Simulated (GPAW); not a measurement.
Wanted: an ASE script for a GPAW 26.7.0 run.

```yaml
Task: band structure
Functional: r2SCAN
Potentials_or_basis: GPAW PAW data sets (gpaw-data 1.2.1)
Cutoff: 800 eV
Basis: pw
k_mesh: 5 × 5 × 3
Occupations: fermi-dirac, width 0.05 eV
Spin: no spin polarisation
Maxiter: 150
Band_path: GMKGALHA,LM,KH
Band_points: 60
```

The system is BaF2.

```
CELL_PARAMETERS angstrom
4.45539 0.00000 0.00000
-2.22770 3.85848 0.00000
0.00000 0.00000 6.21667
ATOMIC_POSITIONS crystal
Ba 0.66667 0.33333 0.75000
Ba 0.33333 0.66667 0.25000
F 0.33333 0.66667 0.75000
F 0.66667 0.33333 0.25000
F 0.00000 0.00000 0.00000
F 0.00000 0.00000 0.50000
```

The cell comes from a database or a generator and needn't be the stable form of this composition.

These files were run (other wordings do the same):

run.py

```python
from ase import Atoms
from ase.dft.bandgap import bandgap
from ase.io import write
from ase.units import GPa
from gpaw import GPAW, PW

atoms = Atoms(['Ba', 'Ba', 'F', 'F', 'F', 'F'],
              cell=[[4.455390466, 0.0, 0.0],
                    [-2.227695233, 3.8584813274, 0.0],
                    [0.0, 0.0, 6.21667]],
              scaled_positions=[[0.6666666667, 0.3333333333, 0.75],
                                [0.3333333333, 0.6666666667, 0.25],
                                [0.3333333333, 0.6666666667, 0.75],
                                [0.6666666667, 0.3333333333, 0.25],
                                [0.0, 0.0, 0.0],
                                [0.0, 0.0, 0.5]],
              pbc=True)

calc = GPAW(mode=PW(800),
            xc='MGGA_X_R2SCAN+MGGA_C_R2SCAN',
            kpts={'size': (5, 5, 3), 'gamma': True},
            occupations={'name': 'fermi-dirac', 'width': 0.05},
            nbands=40,
            convergence={'density': 1e-05, 'energy': 1e-05},
            maxiter=150,
            txt='gpaw.txt')
atoms.calc = calc
energy = atoms.get_potential_energy()
forces = atoms.get_forces()
stress = atoms.get_stress()
calc.write('gs.gpw')
write('result.traj', atoms)
print(f'Energy: {energy:.6f} eV')
print('Forces (eV/A):')
print(forces.round(4))
print('Stress (GPa):', (stress / GPa).round(3))
print('Fermi level:', round(calc.get_fermi_level(), 4), 'eV')
print(f'Gap: {bandgap(calc)[0]:.4f} eV, direct: {bandgap(calc, direct=True)[0]:.4f} eV')

path = atoms.cell.bandpath('GMKGALHA,LM,KH', npoints=60, eps=1e-4)
bs_calc = calc.fixed_density(kpts=path, symmetry='off', nbands=62,
                             convergence={'bands': 'CBM+6.0', 'eigenstates': 1e-6}, txt='bands.txt')
bs = bs_calc.band_structure()
bs.write('bs.json')
print(f'Gap on the path: {bandgap(bs_calc)[0]:.4f} eV')
```

Potentials or basis: GPAW PAW data sets (gpaw-data 1.2.1), pw.

Launch:

```console
$ OMP_NUM_THREADS=1 python run.py
```

It gave:

The pressure is -3.8 GPa, the band gap on the k mesh is 6.76 eV, direct and the band gap along the path is 6.63 eV, indirect (least direct gap 6.76 eV).

Caveat: the PAW data sets were made with another functional, which shifts forces and pressure a little; spin-orbit coupling is left out, which moves the levels of the heavy elements; the mesh misses the band edges, which the band path finds closer together.

It took 11 min on 1 thread of Arm Neoverse V2 (shared host), peak memory 0.84 GiB.
